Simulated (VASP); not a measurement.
# ZrN (Fm-3m) in VASP: notebook

The runs below take ZrN through single point, atomic charges, with revPBE+D2, vdW-DF-cx, PBEsol.

All numbers are computed with VASP 6.6.1; they aren't measurements. Logs are shortened: lines on timing, memory, paths and dates and some standing lists are left out, and cuts for length are marked.

**1. Starting point**

It takes space group Fm-3m (No. 225, cubic). The conventional cell has a = 4.600 Å, b = 4.600 Å, c = 4.600 Å, α = 90.00°, β = 90.00°, γ = 90.00°. Around Zr (site symmetry m-3m) lie 6 N at 2.30 Å. Around N (site symmetry m-3m) lie 6 Zr at 2.30 Å.

**2. Single point, revPBE+D2, collinear spin, ferromagnetic start (atoms moved at random, drawn with an rms of 0.02 Å)**

The input, run.py:

```python
from ase.calculators.vasp import Vasp
from ase.dft.bandgap import bandgap
from ase.io import read

atoms = read('ZrN.cif')
atoms.set_initial_magnetic_moments([0.5, 0.0])
calc = Vasp(
    directory='calc',
    xc='revpbe',
    pp='PBE',
    setups={'base': 'minimal', 'N': '_s'},
    prec='Accurate',
    encut=400,
    ediff=1e-07,
    ismear=0,
    sigma=0.01,
    lreal=False,
    lasph=True,
    nelm=60,
    algo='Normal',
    isif=2,
    lwave=False,
    lcharg=False,
    ispin=2,
    lorbit=11,
    nupdown=2,
    lmaxmix=4,
    ivdw=1,
    kpts=[10, 10, 10],
    gamma=True,
    nbands=20,
)
atoms.calc = calc

print('energy (eV):', atoms.get_potential_energy())
print('free energy (eV):', atoms.get_potential_energy(force_consistent=True))
print('forces (eV/A):')
print(atoms.get_forces())
print('stress (eV/A^3, Voigt):', atoms.get_stress())
print('Fermi level (eV):', calc.get_fermi_level())
print('moment (muB):', atoms.get_magnetic_moment())
print('site moments (muB):', atoms.get_magnetic_moments())
gap, top, bottom = bandgap(calc)
print('band gap (eV):', gap, 'from (spin, k, band)', top, 'to', bottom)
```

The input, ZrN.cif:

```cif
data_ZrN
_cell_length_a 3.25269119
_cell_length_b 3.25269119
_cell_length_c 3.25269119
_cell_angle_alpha 60.00000000
_cell_angle_beta 60.00000000
_cell_angle_gamma 60.00000000
_space_group_name_H-M_alt 'P1'
_space_group_name_Hall 'P 1'
_space_group_IT_number 1
loop_
_space_group_symop_operation_xyz
'x,y,z'
loop_
_atom_site_label
_atom_site_type_symbol
_atom_site_symmetry_multiplicity
_atom_site_Wyckoff_symbol
_atom_site_fract_x
_atom_site_fract_y
_atom_site_fract_z
_atom_site_occupancy
Zr1 Zr 1 a 0.4984120000 0.4971380000 0.5006770000 1
N1 N 1 a 0.0057690000 -0.0020080000 -0.0063500000 1
```

Potentials or basis: VASP PAW PBE potentials, release 64 (Zr_sv, N_s).

Started as:

```
> python run.py
```

The program printed:

```text
energy (eV): -17.8747604
free energy (eV): -17.87486245
forces (eV/A):
[[ 0.0925375  -0.02739349 -0.12415141]
 [-0.0925375   0.02739349  0.12415141]]
stress (eV/A^3, Voigt): [-0.13278004 -0.1335583  -0.13219204  0.00028204 -0.00046548 -0.00066685]
Fermi level (eV): 8.19864328
moment (muB): 2.0000087
site moments (muB): [0.931 0.513]
band gap (eV): 0.0 from (spin, k, band) (None, None, None) to (None, None, None)
```

OUTCAR:

```text
ENCUT = 400.000000
   NUPDOWN = 2.000000
   EDIFF = 1.00e-07
   GGA = RE
   PREC = Accurate
   ISIF = 2
   ISMEAR = 0
   ISPIN = 2
   LORBIT = 11
   NELM = 60
   IVDW = 1
   LASPH = .TRUE.
   LREAL = .FALSE.
  IVDW =   1

 ion  position               nearest neighbor table
   1  0.498  0.497  0.501-   2 2.28   2 2.29   2 2.30   2 2.30   2 2.31   2 2.32
   2  0.006  0.998  0.994-   1 2.28   1 2.29   1 2.30   1 2.30   1 2.31   1 2.32

  LATTYP: Found a face centered cubic cell.
 ALAT       =     4.5999999951

  Lattice vectors:

 A1 = (   3.2526911900,   0.0000000000,   0.0000000000)
 A2 = (   1.6263455950,   2.8169132012,   0.0000000000)
 A3 = (   1.6263455950,   0.9389710671,   2.6558112354)

Analysis of symmetry for initial positions (statically):
=====================================================================
 Subroutine PRICEL returns:
 Original cell was already a primitive cell.

 Routine SETGRP: Setting up the symmetry group for a
 face centered cubic supercell.

 Subroutine GETGRP returns: Found  1 space group operations
 (whereof  1 operations were pure point group operations)
 out of a pool of 48 trial point group operations.

The static configuration has the point symmetry C_1 .

Analysis of symmetry for dynamics (positions and initial velocities):
=====================================================================
 Subroutine PRICEL returns:
 Original cell was already a primitive cell.

 Routine SETGRP: Setting up the symmetry group for a
 face centered cubic supercell.

 Subroutine GETGRP returns: Found  1 space group operations
 (whereof  1 operations were pure point group operations)
 out of a pool of 48 trial point group operations.

The dynamic configuration has the point symmetry C_1 .

Analysis of structural, dynamic, and magnetic symmetry:
=====================================================================
 Subroutine PRICEL returns:
 Original cell was already a primitive cell.

 Routine SETGRP: Setting up the symmetry group for a
 face centered cubic supercell.

 Subroutine GETGRP returns: Found  1 space group operations
 (whereof  1 operations were pure point group operations)
 out of a pool of 48 trial point group operations.

The overall configuration has the point symmetry C_1 .

 Subroutine INISYM returns: Found  1 space group operations
 (whereof  1 operations are pure point group operations),
 and found     1 'primitive' translations

----------------------------------------------------------------------------------------

                                     Primitive cell

  volume of cell :      24.3340

  direct lattice vectors                    reciprocal lattice vectors
     3.252691190  0.000000000  0.000000000     0.307437731 -0.177499257 -0.125510928
     1.626345595  2.816913201  0.000000000     0.000000000  0.354998514 -0.125510928
     1.626345595  0.938971067  2.655811235     0.000000000  0.000000000  0.376532785

  length of vectors
     3.252691190  3.252691190  3.252691190     0.376532785  0.376532785  0.376532785

  position of ions in fractional coordinates (direct lattice)
     0.498412000  0.497138000  0.500677000
     0.005769000  0.997992000  0.993650000

  ion indices of the primitive-cell ions
   primitive index   ion index
                 1           1
                 2           2
[... 68 lines left out ...]
   LSORBIT =      F    spin-orbit coupling
   LASPH  =      T    aspherical Exc in radial PAW
   ENCUT  =  400.0 eV  29.40 Ry    5.42 a.u.   5.30  5.30  5.30*2*pi/ulx,y,z
   NELM   =     60;   NELMIN=  2; NELMDL= -5     # of ELM steps
   EDIFF  = 0.1E-06   stopping-criterion for ELM
   LREAL  =      F    real-space projection
   EDIFFG = 0.1E-05   stopping-criterion for IOM
   NSW    =      0    number of steps for IOM
   IBRION =     -1    ionic relax: 0-MD 1-quasi-New 2-CG
   NFREE  =      0    steps in history (QN), initial steepest desc. (CG)
   ISIF   =      2    stress and relaxation
   ISYM   =      2    0-nonsym 1-usesym 2-fastsym
   POTIM  = 0.5000    time-step for ionic-motion
   TEBEG  =    0.0;   TEEND  =   0.0 temperature during run
   PSTRESS=    0.0 pullay stress
   NELECT =      17.0000    total number of electrons
   NUPDOWN=       2.0000    fix difference up-down
   EMIN   =  10.00;   EMAX   =-10.00  energy-range for DOS
   EFERMI =   0.00;   METHOD = LEGACY
   ISMEAR =     0;   SIGMA  =   0.01  broadening in eV -4-tet -1-fermi 0-gaus
   EFERMI_NEDOS =   21; number of points for ismear=-14 and -15
   IALGO  =     38    algorithm
   IMIX   =      4    mixing-type and parameters
     AMIX     =   0.40;   BMIX     =  1.00
     AMIX_MAG =   1.60;   BMIX_MAG =  1.00
  volume/ion in A,a.u.               =      12.17        82.11
  Fermi-wavevector in a.u.,A,eV,Ry     =   1.452624  2.745062 28.709889  2.110117
  Thomas-Fermi vector in A             =   2.569985
   LORBIT       =     11    0 simple, 1 ext, 2 COOP (PROOUT), +10 PAW based schemes
   GGA     = RE    functional components
   LHFCALC =     F    Hartree Fock is set to
   AEXX    =    0.0000 exact exchange contribution
   IVDW    =     1    specifies the selected vdW correction
   LEPSILON=     F    determine dielectric tensor
   LRPA    =     F    only Hartree local field effects (RPA)
 spin polarized calculation
 Gauss-broadening in eV      SIGMA  =   0.01
  energy-cutoff  :      400.00
  volume of cell :       24.33
 maximum number of plane-waves:       459
 NGX is ok and might be reduce to    24
   NGX = 11   NGY = 11   NGZ = 11

 number of electron      17.0000001 magnetization       2.0000087

 Free energy of the ion-electron system (eV)
  ---------------------------------------------------
  ext. energy  EPLUGINS =         0.00000000
  ---------------------------------------------------
  free energy    TOTEN  =       -16.39329002 eV

  energy without entropy =      -16.39308591  energy(sigma->0) =      -16.39318797

 E-fermi :   8.1986     XC(G=0): -12.3050

 val. band max:       14.0013652852   @ k =  -0.2000   0.1000  -0.1000
 cond. band min:       8.1993301188   @ k =   0.5000   0.3000   0.0000
 fundamental gap:     -5.8020351664
 Fermi energy:        14.0016272230

 spin component 1

 k-point     1 :       0.0000    0.0000    0.0000
  band No.  band energies     occupation
      1     -37.1854      1.00000
      2     -14.9153      1.00000
      3     -14.9149      1.00000
      4     -14.9149      1.00000
      5      -4.8460      1.00000
      6       8.7318      1.00000
[... 541 lines left out ...]
     19      34.4818      0.00000
     20      37.3918      0.00000

 [... further k-points ...]

 spin component 2

 k-point     1 :       0.0000    0.0000    0.0000
  band No.  band energies     occupation
      1     -36.6067      1.00000
      2     -14.2381      1.00000
      3     -14.2380      1.00000
      4     -14.2375      1.00000
      5      -3.9181      1.00000
      6       9.6153      0.00000
[... 541 lines left out ...]
     19      35.8378      0.00000
     20      38.2297      0.00000

 [... further k-points ...]

------------------------ aborting loop because EDIFF is reached ----------------------------------------

  DFT-D2 method for vdW energy calculation

  Number of pair interactions contributing to vdW energy:   64534

  Edisp (eV):   -1.48157

  FORCE on cell =-STRESS in cart. coord.  units (eV):
  Direction    XX          YY          ZZ          XY          YZ          ZX
  --------------------------------------------------------------------------------------
  -------------------------------------------------------------------------------------
  Total       3.23107     3.25001     3.21676     0.01623    -0.00686     0.01133
  in kB     212.73708   213.98398   211.79499     1.06842    -0.45187     0.74578
  external pressure =      212.84 kB  Pullay stress =        0.00 kB

 VOLUME and BASIS-vectors are now :
 -----------------------------------------------------------------------------
  energy-cutoff  :      400.00
  volume of cell :       24.33
      direct lattice vectors                 reciprocal lattice vectors
     3.252691190  0.000000000  0.000000000     0.307437731 -0.177499257 -0.125510928
     1.626345595  2.816913201  0.000000000     0.000000000  0.354998514 -0.125510928
     1.626345595  0.938971067  2.655811235     0.000000000  0.000000000  0.376532785

 POSITION                                       TOTAL-FORCE (eV/Angst)
 -----------------------------------------------------------------------------------
      3.24397      1.87052      1.32970         0.092537     -0.027393     -0.124151
      3.25786      3.74427      2.63895        -0.092537      0.027393      0.124151
 -----------------------------------------------------------------------------------
    total drift:                                0.000038      0.000043     -0.000007

  FREE ENERGIE OF THE ION-ELECTRON SYSTEM (eV)
  ---------------------------------------------------
  free  energy   TOTEN  =       -17.8748624482 eV

  energy  without entropy=      -17.8746583408  energy(sigma->0) =      -17.87476039

 total charge

# of ion       s       p       d       tot
------------------------------------------
    1        2.152   6.009   1.812   9.974
    2        1.640   3.281   0.000   4.921
--------------------------------------------------
tot          3.793   9.290   1.812  14.895

 magnetization (x)

# of ion       s       p       d       tot
------------------------------------------
    1        0.008   0.019   0.904   0.931
    2        0.006   0.507   0.000   0.513
--------------------------------------------------
tot          0.014   0.526   0.904   1.444
```

INCAR:

```text
ENCUT = 400.000000
SIGMA = 0.010000
NUPDOWN = 2.000000
EDIFF = 1.00e-07
ALGO = Normal
GGA = RE
PREC = Accurate
ISIF = 2
ISMEAR = 0
ISPIN = 2
LMAXMIX = 4
LORBIT = 11
NBANDS = 20
NELM = 60
IVDW = 1
LASPH = .TRUE.
LCHARG = .FALSE.
LWAVE = .FALSE.
LREAL = .FALSE.
MAGMOM = 1*0.5000 1*0.0000
```

Wall time 3.8 min (1 thread of Intel Xeon Platinum 8488C (Sapphire Rapids), shared host); peak memory 0.35 GiB.

What came out:

* Free energy: -17.8749 eV
* Pressure: 21.3 GPa
* Largest force: 0.157 eV/Å
* Net moment: 2.00 μB per cell
* Site moments: Zr +0.93; N +0.51 μB
* Valence electrons inside the program's atomic spheres: Zr 9.97; N 4.92
* Dispersion energy per atom: -0.741 eV

Forces on the atoms (eV/Å):
```
Zr   0.093 -0.027 -0.124
N   -0.093  0.027  0.124
```

Stress tensor (GPa, compression positive):
```
21.27  0.11  0.07
 0.11 21.40 -0.05
 0.07 -0.05 21.18
```

Caveat: the moment is held away from its start; the PAW data sets were made with another functional, which shifts forces and pressure a little; the total moment is fixed, so each spin has its own Fermi level.

**3. Atomic charges, vdW-DF-cx, collinear spin, ferromagnetic start, spin-orbit coupling**

The input, INCAR:

```
SYSTEM = ZrN
PREC = Accurate
ENCUT = 400
EDIFF = 1E-6
ISMEAR = -1
SIGMA = 0.1
LREAL = .FALSE.
LASPH = .TRUE.
NELM = 80
ALGO = Normal
ISIF = 2
LWAVE = .FALSE.
LCHARG = .FALSE.
MAGMOM = 0.289 0.289 0.289 0 0 0
LORBIT = 11
LSORBIT = .TRUE.
GGA_COMPAT = .FALSE.
LORBMOM = .TRUE.
LMAXMIX = 4
GGA = CX
LUSE_VDW = .TRUE.
AGGAC = 0.0
```

The input, KPOINTS:

```
Automatic mesh
0
G
  7 7 7
  0 0 0
```

The input, POSCAR:

```
ZrN
1.0
    0.0000000000      2.3000000000      2.3000000000
    2.3000000000      0.0000000000      2.3000000000
    2.3000000000      2.3000000000      0.0000000000
Zr N
1 1
Direct
    0.5000000000      0.5000000000      0.5000000000
    0.0000000000      0.0000000000      0.0000000000
```

Potentials or basis: VASP PAW PBE potentials, release 64 (Zr_sv, N_s).

Started as:

```
> cat potpaw_PBE.64/Zr_sv/POTCAR potpaw_PBE.64/N_s/POTCAR > POTCAR
> mpirun -np 1 vasp_ncl > vasp.out
```

It took 70 s on 1 thread of Intel Xeon Platinum 8488C (Sapphire Rapids), shared host; peak memory 0.37 GiB.

It converged, with:

```yaml
Free_energy: -17.1390 eV
Pressure: -5.7 GPa
Net_moment: 0.00 μB per cell
Valence_electrons_inside_the_program's_atomic_spheres: Zr 9.85; N 4.97
```

Moments on the atoms (μB; x, y, z):
```
Zr  0.00 0.00 0.00
N   0.00 0.00 0.00
```

Caveat: the PAW data sets were made with another functional, which shifts forces and pressure a little.

**4. Single point, PBEsol**

The input, INCAR:

```
ALGO = Normal ; EDIFF = 1E-6
ENCUT = 550 ; GGA = PS
ISIF = 2 ; ISMEAR = 0
LASPH = True ; LCHARG = False
LREAL = False ; LWAVE = False
NBANDS = 16 ; NELM = 80
PREC = Accurate ; SIGMA = 0.1
```

The input, KPOINTS:

```
k-points
0
Gamma
  10 10 10
```

POSCAR is that of step 3.

Potentials or basis: VASP PAW PBE potentials, release 64 (Zr_sv_GW, N_GW).

Started as:

```
> cat potpaw_PBE.64/Zr_sv_GW/POTCAR potpaw_PBE.64/N_GW/POTCAR > POTCAR
> mpirun -np 1 vasp_std > vasp.out
```

Wall time 22 s (1 thread of Intel Xeon Platinum 8488C (Sapphire Rapids), shared host); peak memory 0.17 GiB.

It converged, with:

```yaml
Free_energy: -23.3323 eV
Pressure: -8.4 GPa
Band_gap_on_the_k_mesh: none (metal or under the smearing width)
```

Levels at points of the mesh, in eV from the Fermi level:
```
           k point  band 7  band 8  band 9  band 10  band 11  band 12
(0.00, 0.00, 0.00)   -2.66   -2.66   -0.44    -0.44    -0.44     1.53
(0.50, 0.00, 0.00)   -5.68   -5.68    2.97     3.04     3.04     4.62
(0.50, 0.50, 0.00)   -3.50   -3.17   -3.17     3.31     4.49     4.49
```

Caveat: the PAW data sets were made with another functional, which shifts forces and pressure a little.

**5. Single point, PBEsol**

The input, run.py:

```python
from ase.calculators.vasp import Vasp
from ase.dft.bandgap import bandgap
from ase.spacegroup import crystal

atoms = crystal(
    ['Zr', 'N'],
    basis=[[0.5, 0.0, 0.0], [0.0, 0.0, 0.0]],
    spacegroup=225,
    setting=1,
    cellpar=[4.6, 4.6, 4.6, 90.0, 90.0, 90.0],
    primitive_cell=True,
)
calc = Vasp(
    directory='calc',
    xc='pbesol',
    pp='PBE',
    setups='gw',
    prec='Accurate',
    encut=550,
    ediff=1e-06,
    ismear=0,
    sigma=0.1,
    lreal=False,
    lasph=True,
    nelm=80,
    algo='Fast',
    isif=2,
    lwave=False,
    lcharg=False,
    kpts=[10, 10, 10],
    gamma=True,
)
atoms.calc = calc

print('energy (eV):', atoms.get_potential_energy())
print('free energy (eV):', atoms.get_potential_energy(force_consistent=True))
print('forces (eV/A):')
print(atoms.get_forces())
print('stress (eV/A^3, Voigt):', atoms.get_stress())
print('Fermi level (eV):', calc.get_fermi_level())
gap, top, bottom = bandgap(calc)
print('band gap (eV):', gap, 'from (spin, k, band)', top, 'to', bottom)
```

Started as:

```
> python run.py
```

It took 29 s on 1 thread of Intel Xeon Platinum 8488C (Sapphire Rapids), shared host; peak memory 0.17 GiB.

Results (log left out):

```
Free energy            : -23.3323 eV
Pressure               : -8.4 GPa
Band gap on the k mesh : none (metal or under the smearing width)
```

Levels at points of the mesh, in eV from the Fermi level:
| k point | band 5 | band 6 | band 7 | band 8 | band 9 | band 10 | band 11 | band 12 |
| --- | --- | --- | --- | --- | --- | --- | --- | --- |
| (0.00, 0.00, 0.00) | -16.20 | -2.66 | -2.66 | -2.66 | -0.44 | -0.44 | -0.44 | 2.73 |
| (0.50, 0.00, 0.00) | -14.00 | -7.67 | -5.68 | -5.68 | 2.97 | 3.04 | 3.04 | 4.62 |
| (0.50, 0.50, 0.00) | -15.65 | -4.59 | -3.50 | -3.17 | -3.17 | 3.31 | 4.49 | 4.82 |

Caveat: the PAW data sets were made with another functional, which shifts forces and pressure a little.

**6. The reference run**

An earlier run on the cell as given: functional PBE; potentials or basis VASP PAW PBE potentials, release 64 (Zr_sv, N); cutoff 520 eV; k mesh 10 × 10 × 10; occupations fermi-dirac, width 0.05 eV; no spin polarisation.

- Pressure: -0.6 GPa
- Band gap on the k mesh: none (metal or under the smearing width)

**7. The runs side by side**

```tsv
task	level	potentials or basis	spin	fixed moment (μB)	cell	k mesh	cutoff (eV)	smearing	gap on the mesh (eV)	pressure (GPa)	moment (μB)
single point	revPBE+D2	VASP PAW PBE potentials, release 64 (Zr_sv, N_s)	collinear, ferromagnetic start	2	atoms moved at random, drawn with an rms of 0.02 Å	10 × 10 × 10	400	gaussian 0.01 eV	-	21.3	2.00
atomic charges	vdW-DF-cx	VASP PAW PBE potentials, release 64 (Zr_sv, N_s)	collinear, ferromagnetic start, SOC	-	as given	7 × 7 × 7	400	fermi-dirac 0.1 eV	-	-5.7	0.00
single point	PBEsol	VASP PAW PBE potentials, release 64 (Zr_sv_GW, N_GW)	off	-	as given	10 × 10 × 10	550	gaussian 0.1 eV	none	-8.4	-
single point	PBE	VASP PAW PBE potentials, release 64 (Zr_sv, N)	off	-	as given	10 × 10 × 10	520	fermi-dirac 0.05 eV	none	-0.6	-
```

Caveats: the PAW data sets were made with another functional, which shifts forces and pressure a little (some runs); the moment is held away from its start (some runs); the total moment is fixed, so each spin has its own Fermi level (some runs).

Absolute energies hang on the potentials; compare differences alone.
